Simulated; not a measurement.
# BeSe (F-43m): convergence with ecutfock ratio

Aim: find how far ecutfock ratio must go before the results for BeSe settle, at PBE0. This setting moves, with any that are tied to it; all else stays.

Program: an electronic-structure code. These are calculated values, not measurements. Logs are shortened: lines on timing, memory, paths and dates and some standing lists are left out, and cuts for length are marked.

## (1) The structure

Symmetry: F-43m, No. 216, cubic system. The conventional cell has a = 5.070 Å, b = 5.070 Å, c = 5.070 Å, α = 90.00°, β = 90.00°, γ = 90.00°. Around Se (site symmetry -43m) lie 4 Be at 2.20 Å. Around Be (site symmetry -43m) lie 4 Se at 2.20 Å.

## (2) With ecutfock ratio 1

input.yaml reads:

```yaml
crystal:
  lattice:
    - [0.0, 2.535, 2.535]
    - [2.535, 0.0, 2.535]
    - [2.535, 2.535, 0.0]
  atoms:
    - { symbol: Se, position: [0.75, 0.75, 0.75] }
    - { symbol: Be, position: [0.0, 0.0, 0.0] }
hamiltonian:
  xc: pbe0
  pseudopotentials: { kind: nc }
kpoints:
  mp_grid: { grid: [5, 5, 5] }
scf:
  occupations: { method: fermi_dirac, width: 0.1 }
  exx: { ecutfock_ratio: 1 }
output:
  forces: true
  stress: true
  eigenvalues: true
```

Potentials or basis: NC.

Started as:

```bash
$ dft run input.yaml --threads 2 --pin off --max-ram 5632MiB --backend cpu --events-out ev --progress --plain --runs-dir out
```

Wall time 4.2 min (2 threads of Intel Xeon at 2.50GHz (Skylake/Cascade Lake), shared host); peak memory 2.9 GiB.

What came out:

- Free energy: -3599.0840 eV
- Pressure: 2.6 GPa
- Band gap on the k mesh: 4.62 eV, indirect (least direct gap 6.61 eV)

## (3) With ecutfock ratio 2

Edit input.yaml of step 2 so:

```diff
@@ -15,3 +15,3 @@
   occupations: { method: fermi_dirac, width: 0.1 }
-  exx: { ecutfock_ratio: 1 }
+  exx: { ecutfock_ratio: 2 }
 output:
```

Potentials or basis: NC.

Started as:

```bash
$ dft run input.yaml --threads 2 --pin off --max-ram 5632MiB --backend cpu --events-out ev --progress --plain --runs-dir out
```

It took 4.6 min on 2 threads of Intel Xeon at 2.50GHz (Skylake/Cascade Lake), shared host; peak memory 3.2 GiB.

Results:

```yaml
Free_energy: -3599.0839 eV
Pressure: 2.6 GPa
Band_gap_on_the_k_mesh: 4.62 eV, indirect (least direct gap 6.61 eV)
```

## (4) With ecutfock ratio 3

Edit input.yaml of step 3 so:

```diff
@@ -15,3 +15,3 @@
   occupations: { method: fermi_dirac, width: 0.1 }
-  exx: { ecutfock_ratio: 2 }
+  exx: { ecutfock_ratio: 3 }
 output:
```

Started as:

```bash
$ dft run input.yaml --threads 2 --pin off --max-ram 5632MiB --backend cpu --events-out ev --progress --plain --runs-dir out
```

Run time: 4.6 min. Hardware: 2 threads of Intel Xeon at 2.50GHz (Skylake/Cascade Lake), shared host; peak memory 3.4 GiB.

The run converged. Its results:

```
Free energy            : -3599.0839 eV
Pressure               : 2.6 GPa
Band gap on the k mesh : 4.62 eV, indirect (least direct gap 6.61 eV)
```

## (5) With ecutfock ratio 4

Edit input.yaml of step 4 so:

```diff
@@ -15,3 +15,3 @@
   occupations: { method: fermi_dirac, width: 0.1 }
-  exx: { ecutfock_ratio: 3 }
+  exx: { ecutfock_ratio: 4 }
 output:
```

Potentials or basis: NC.

Started as:

```bash
$ dft run input.yaml --threads 2 --pin off --max-ram 5632MiB --backend cpu --events-out ev --progress --plain --runs-dir out
```

Log:

```text
Warning: output.stress: scf.convergence.dr2_threshold = 1e-7 eV (the SCF's general default) is looser than the 2e-10 eV advised for a printed stress (1e-10 eV for each atom of the cell: 2). What an SCF threshold leaves in a stress goes as its square root, and in the free energy as the threshold itself, and one threshold admits the most on a small cell: of the crystals measured, under no hybrid functional and no lock of the moments, on runs that ended without the residual-converged pass, on stresses that held no estimate of that error, the worst erred by over 100 MPa in a component at 1e-7 eV an atom and by under 5 at 1e-10. Set scf.convergence.dr2_threshold to 2e-10 eV or tighter. The threshold is an SCF's pass mark: one that does not reach it within its budget of iterations ends unconverged, or closes short of it on a stop that the run arms, and scf.convergence.dr2_threshold's page says what that costs each kind of run
Warning: output.stress: scf.exx.energy_threshold = 1e-6 eV is looser than the 2e-8 eV advised for a stress under a hybrid functional (1e-8 eV for each atom of the cell: 2). Every SCF of the exchange loop can meet its threshold on dr2 while the loop round them stops early: no threshold on dr2 bounds what that leaves in the stress. Set scf.exx.energy_threshold to 2e-8 eV or tighter. The threshold is the loop's pass mark: a loop that does not reach it within its budget of cycles ends unconverged, and scf.exx.energy_threshold's page has the law
Warning: RAYON_NUM_THREADS=2 ignored (pool sized by the plan → 2); use --threads N
Engine: dft, x86_64-unknown-linux-gnu
Pseudopotentials: kind: nc
Pseudopotential: Se, nc, valence charge 16, recommended cutoff 1170.089609 eV (normal), Se.nc.paw
Pseudopotential: Be, nc, valence charge 4, recommended cutoff 1800 eV (normal), Be.nc.paw
Functional definition: PBE0
  parameter a = 0.25
  parameter kappa = 0.804
  parameter beta = 0.06672455060314922
  exchange = (1 - a)*pbe_x(kappa = kappa, mu = beta*pi^2/3) + a*exact_x
  correlation = pbe_c(beta = beta)
Crystal: 2 atoms, lattice volume = 32.581 Å³
Basis set: ecut = 1800 eV, 5673 PW (Γ), exchange–correlation on 100×100×100 points (8 copies of the dense FFT grid, shifted against one another)
Bands: 14, of which v1, the nominal top of the filled ones, is band 10 counted from 1 (9 counted from 0)
Symmetry: 24 space group operations
Space group: F-43m (ITA 216), of the structure as read, at distance tolerance 3.2e-5 Å
k-points: 10 of 125 (time reversal used)
Non-local potential: Se, projectors of the file, l = 0: 2, l = 1: 2, l = 2: 2
Non-local potential: Be, projectors of the file, l = 0: 2, l = 1: 2
Initial density: superposition of atomic densities (chi_scale 0.1, normalization cell, long waves kept (reshape's long-wave potential 0.00 eV rms))
Initial wavefunctions: pseudopotential atomic-orbital guess
[... 32 lines left out ...]
Stability not checked: this state was not tested for a lower state beside it, because the functional holds exact exchange (a hybrid, or Hartree-Fock), whose exchange loop this test does not read (fock_operator; see scf.lower_state_search)
Free energy (F): -3599.083942 eV
Frozen-core exchange: scaled_semilocal
Harris-Foulkes:  -3599.083942 eV  (|F-HF|=6.48e-10)
Internal energy: -3599.083942 eV  (E = F + TS)
E sigma→0 (E₀):  -3599.083942 eV
Fermi energy:    9.222173 eV
--- Per-component energies (eV) ---
  E_band       = -582.518209
  E_kinetic    = 2404.308568
  E_local      = -2968.202875  (includes V_loc(G=0)·N_el)
  E_nonlocal   = -1528.468720
  E_hartree    = 1048.170459
  E_xc         = -557.559363
  E_vxc        = -425.292053  (∫ρ·V_xc dr)
  E_exx        = -80.602465  (= α·E_x^exact, valence–valence)
  E_ewald      = -1916.729551
  E_smearing   = -0.000000  (= −TS)
  E_closure    = 0.000004  (closes the sum)
  Σ components = -3599.083942   (vs F -3599.083942, Δ=0.00e0)
--- Forces (eV/Å), atoms counted from 1 ---
  atom   1  Se     0.00000000     0.00000000     0.00000000
  atom   2  Be    -0.00000000     0.00000000     0.00000000
  max |Σ_I F_I| component: 2.31e-16 eV/Å
--- Stress (GPa, compression-positive) ---
        2.600772       0.000000       0.000000
        0.000000       2.600772       0.000000
       -0.000000       0.000000       2.600772
  P = ⅓ Tr σ = 2.6008 GPa (26.008 kbar)
--- Band table (eV; the first three rows and the last of 10) ---
  k-point 0: bands = ["-97.1299", "-39.6965", "-39.6965", "-39.6965", "-39.6835", "-39.6835", "-8.4037", "6.9473", "6.9473", "6.9473", "13.5610", "14.0468", "14.0468", "14.0468"]
  k-point 1: bands = ["-97.1300", "-39.6961", "-39.6961", "-39.6961", "-39.6833", "-39.6833", "-7.9573", "4.0969", "6.4441", "6.4441", "13.6120", "14.8259", "14.8259", "16.7845"]
  k-point 2: bands = ["-97.1300", "-39.6954", "-39.6954", "-39.6953", "-39.6829", "-39.6829", "-7.0055", "0.9492", "5.8260", "5.8260", "13.4526", "15.0893", "15.0893", "19.0751"]
  k-point 9: bands = ["-97.1300", "-39.6956", "-39.6949", "-39.6942", "-39.6831", "-39.6824", "-6.3805", "1.7142", "2.9425", "4.0294", "14.4152", "15.5832", "16.4253", "19.7295"]
```

Run time: 3.2 min. Hardware: 2 threads of Intel Xeon at 2.50GHz (Skylake/Cascade Lake), shared host; peak memory 3.4 GiB.

What came out:

- Free energy: -3599.0839 eV
- Pressure: 2.6 GPa
- Band gap on the k mesh: 4.62 eV, indirect (least direct gap 6.61 eV)

## (6) Summary

```tsv
ecutfock ratio	energy less the tightest run, at zero smearing (meV/atom)	SCF cycles	CPU time (s)	peak memory (GiB)
1	-0.01	13	490	2.9
2	0.00	13	530	3.2
3	0.00	13	550	3.4
4	0.00	13	380	3.4
```

Against the tightest run, the energy stays within 1 meV/atom from 1 on. The tightest run that finished is the yardstick and may itself not be fully converged.

Caveats: all runs use coarse meshes; odd divisions of the mesh miss points on the zone boundary, where band edges often lie, so the gap on the mesh can be too wide; the potentials were made for another functional, which shifts forces and pressure; the thresholds are loose for stress.
